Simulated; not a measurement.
**Gradients around a point defect in SiC with Ta replacing Si**

Defect: Ta replacing Si, cell charge +1, 32 atoms; a supercell of SiC (wurtzite type, P6_3mc) built from an entry of the Crystallography Open Database (COD), with the ions relaxed around the defect (PBE).

```cif
data_TaSi15C16
_symmetry_space_group_name_H-M 'P3m1'
_symmetry_Int_Tables_number 156
_cell_length_a 6.1520
_cell_length_b 6.1520
_cell_length_c 10.0960
_cell_angle_alpha 90.000
_cell_angle_beta 90.000
_cell_angle_gamma 120.000
loop_
_atom_site_label
_atom_site_type_symbol
_atom_site_symmetry_multiplicity
_atom_site_Wyckoff_symbol
_atom_site_fract_x
_atom_site_fract_y
_atom_site_fract_z
Ta Ta 1 a 0.0000 0.0000 0.0009
Si2 Si 1 a 0.0000 0.0000 0.5023
Si3 Si 3 d 0.9984 0.4992 0.0039
Si4 Si 3 d 0.9987 0.4993 0.5021
Si9 Si 3 d 0.1689 0.8311 0.2562
Si10 Si 3 d 0.1687 0.8313 0.7472
Si15 Si 1 c 0.6667 0.3333 0.2535
Si16 Si 1 c 0.6667 0.3333 0.7516
C17 C 1 a 0.0000 0.0000 0.2012
C18 C 1 a 0.0000 0.0000 0.6922
C19 C 3 d 0.0003 0.5002 0.1909
C20 C 3 d 0.9981 0.4990 0.6890
C25 C 3 d 0.1672 0.8328 0.4423
C26 C 3 d 0.1773 0.8227 0.9344
C31 C 1 c 0.6667 0.3333 0.4399
C32 C 1 c 0.6667 0.3333 0.9403
```

One atom of each set is listed.

The numbers come from a DFT calculation (PBE, plane waves and PAW, scalar-relativistic, 420 eV cutoff, Γ-centred 4×4×2 k-points, Fermi–Dirac smearing 0.01 eV, cell charge +1).

Conventions: |V_zz| ≥ |V_yy| ≥ |V_xx|, η = (V_xx − V_yy)/V_zz, C_Q = eQV_zz/h.

Moments used: Q(181Ta) = 3170 mb. A dash for C_Q marks nuclei without such a moment.

The last gradient column comes from a run on the pure host: its own cell of 4 atoms at the same lattice, PBE, 12×12×7 k-points, ions relaxed with PBE. Small differences can come from the two k-meshes. Its pressure is 3 GPa.

Question: List the sites by distance from the defect with their parameters.

Answer: The run is not spin-polarised.

```csv
site,atoms alike,distance (Å),V_zz (10²¹ V/m²),η,C_Q (MHz),V_zz (η) in the pure host
Ta,1,0.00,0.056,0.00,4.29,Si 0.34 (0.00)
C26,3,2.00,-1.59,0.07,–,0.20 (0.00)
C17,1,2.02,-1.61,0.00,–,0.20 (0.00)
Si3,3,3.08,1.51,0.25,–,0.34 (0.00)
C18,1,3.12,0.32,0.00,–,0.20 (0.00)
Si10,3,3.13,2.15,0.35,–,0.34 (0.00)
Si9,3,3.14,1.24,0.54,–,0.34 (0.00)
C32,1,3.60,-0.041,0.00,–,0.20 (0.00)
C19,3,3.62,0.40,0.26,–,0.20 (0.00)
C31,1,5.68,0.26,0.00,–,0.20 (0.00)
Si4,3,5.90,0.41,0.41,–,0.34 (0.00)
```

The nearest sites are listed, then the nearest (where missing) and the farthest of each element: 11 of 16 sites, with |V_zz| up to 1.09 on the others.

Against the pure host, among the host's own atoms, the gradient tensor moves most on Si10 at 3.13 Å, by 1.82 along its most changed direction (V_zz from 0.34 to 2.15); on Si4, the farthest listed (5.90 Å), it moves by 0.12. On C26, Si3 and Si9 the largest value lies along another axis than in the host, so the two V_zz can't be compared directly. On C17 the defect's part outweighs the host's, and V_zz turns sign along the same axis.

The impurity has 4 C at 2.00–2.02 Å; also 1 C at 3.12 Å.

The defect repeats with the cell of 32 atoms, so it feels its images. Si3, C32, C19, C31 and Si4 lie about as near to a second image as to the first, so V_zz and η there (zeros too) aren't those beside a lone defect. The relaxation keeps the site symmetry 3m of the start, so the impurity can move only along its axis; a start off the site could end lower. A uniform background compensates the cell's charge. Without spin–orbit coupling the gradients at and beside Ta can be off by some per cent, at some sites by more. With these PAW files V_zz is typically within 2 to 3 % of all-electron values, but misses above 10 % occur on Ta. The cell keeps the host's lattice, and with the defect in it the PBE pressure is 11 GPa (in a charged cell this depends on the convention for the mean potential).

The relaxation (5 steps) took 98 s of wall time (99 s of CPU time) and 0.72 GiB at its peak, on 1 thread of Arm Neoverse V1 (aarch64; 8 cores open to the job, memory cap 3.0 GiB, no GPU), a shared host with a load of 0.4 a core.
